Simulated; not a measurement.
**Phonon spectrum of BeTe**

The calculation used DFT PBE, scalar-relativistic, plane waves, PAW. Cutoff 420 eV, 8×8×8 k-points (Γ-centred), fixed occupations. No spin polarisation. Phonons by linear response, acoustic sum rule imposed.

Equilibrium structure at this level:
```
Be Te
1.0
     0.00000    2.83197    2.83197
     2.83197    0.00000    2.83197
     2.83197    2.83197    0.00000
Be Te
1 1
Direct
  0.00000 0.00000 0.00000
  0.75000 0.75000 0.75000
```

It was relaxed at this level from a cell as deposited in COD. Spin–orbit coupling is left out, which matters for heavy elements.

Force constants from linear response on a 4×4×4 q mesh.

Path: Γ–X–U | K–Γ–L–W–X. Only the points of the 4×4×4 mesh were computed; the rest is interpolation, which is rough on so few points. On the mesh no mode is imaginary. Distance along the path (Å⁻¹), then the branches (cm⁻¹, negative for imaginary):
```
0.000  0 0 0 454 454 488
0.139  22 22 33 452 452 490
0.277  42 42 63 446 446 494
0.416  60 60 91 436 436 499
0.555  76 76 114 426 426 506
0.693  87 87 132 418 418 513
0.832  94 94 145 413 413 520
0.971  97 97 154 411 411 526
1.109  98 98 156 411 411 528
1.158  98 99 156 411 411 527
1.207  98 101 155 411 411 524
1.256  98 104 154 411 412 520
1.305  98 108 153 412 413 515
1.355  97 112 151 412 414 509
1.403  97 117 149 413 415 503
1.452  96 121 147 414 416 496
1.502  95 125 144 416 418 490
1.502  95 125 144 416 418 490
1.649  91 130 138 422 423 475
1.796  85 120 136 428 432 468
1.943  76 106 130 434 441 469
2.090  65 89 116 440 444 476
2.237  51 70 97 445 445 485
2.384  35 47 70 448 450 488
2.531  18 24 37 452 453 488
2.678  0 0 0 454 454 488
2.678  0 0 0 454 454 488
2.798  16 16 32 453 453 488
2.918  31 31 62 450 450 489
3.038  44 44 89 447 447 490
3.159  55 55 112 443 443 490
3.279  63 63 131 441 441 491
3.399  67 67 144 440 440 492
3.519  70 70 152 440 440 493
3.639  70 70 155 440 440 493
3.737  71 74 155 439 440 491
3.835  75 84 153 436 441 484
3.933  82 96 150 430 441 476
4.031  89 108 147 423 441 470
4.129  97 118 143 416 442 466
4.227  105 124 139 412 442 463
4.325  112 125 137 411 442 462
4.423  114 125 137 411 442 461
4.493  114 122 139 411 437 468
4.562  112 118 143 411 430 479
4.631  110 113 147 411 423 491
4.701  106 108 150 411 418 503
4.770  103 104 153 411 414 513
4.839  100 101 155 411 412 521
4.909  99 99 156 411 411 526
4.978  98 98 156 411 411 528
```

Timing: a run of the PBE phonon calculation behind this took 4.5 min of wall time on one thread of Arm Neoverse V2, with a peak memory of 0.93 GiB. Launch command: `dft run input.yaml --threads 1 --pin off --max-ram 2560MiB --backend cpu --events-out ev --progress --plain --runs-dir out`. The host was shared, and the program was a development build.
